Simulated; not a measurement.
**AgI (Iodargyrite): the effect of functional**

Crystal: AgI (Iodargyrite).

```
I Ag
1.0
     4.59000    0.00000    0.00000
    -2.29500    3.97506    0.00000
     0.00000    0.00000    7.52000
I Ag
2 2
Direct
  0.33333 0.66667 0.50000
  0.66667 0.33333 0.00000
  0.33333 0.66667 0.13000
  0.66667 0.33333 0.63000
```

Alike in all runs:

```yaml
Program: an electronic-structure code
Task: band structure
Potentials_or_basis: all-electron LAPW, scalar-relativistic
Cutoff: 236 eV (chosen from the basis error)
Basis_error_allowed: 0.002 eV/atom
k_mesh: 7 × 7 × 4
Occupations: fermi-dirac, width 0.05 eV
Spin: no spin polarisation
```

```csv
functional,gap on the mesh (eV),pressure (GPa)
PBE,?,?
LDA,1.09,-2.4
PBEsol,1.24,-0.7
r2SCAN,1.88,1.2
```

Q: What does the run with functional PBE give?

A: gap on the mesh 1.38 eV; pressure 1.8 GPa.

Caveats: spin-orbit coupling is left out, which moves the levels of the heavy elements.

Wall time of the runs with 4 atoms in the input: LDA band structure, 46 s; PBEsol band structure, 48 s; PBE band structure, 48 s; r2SCAN band structure, 49 s. They ran on 2 threads of Arm Neoverse V2. This isn't a like-for-like benchmark. The hosts were shared, and the program was a development build.
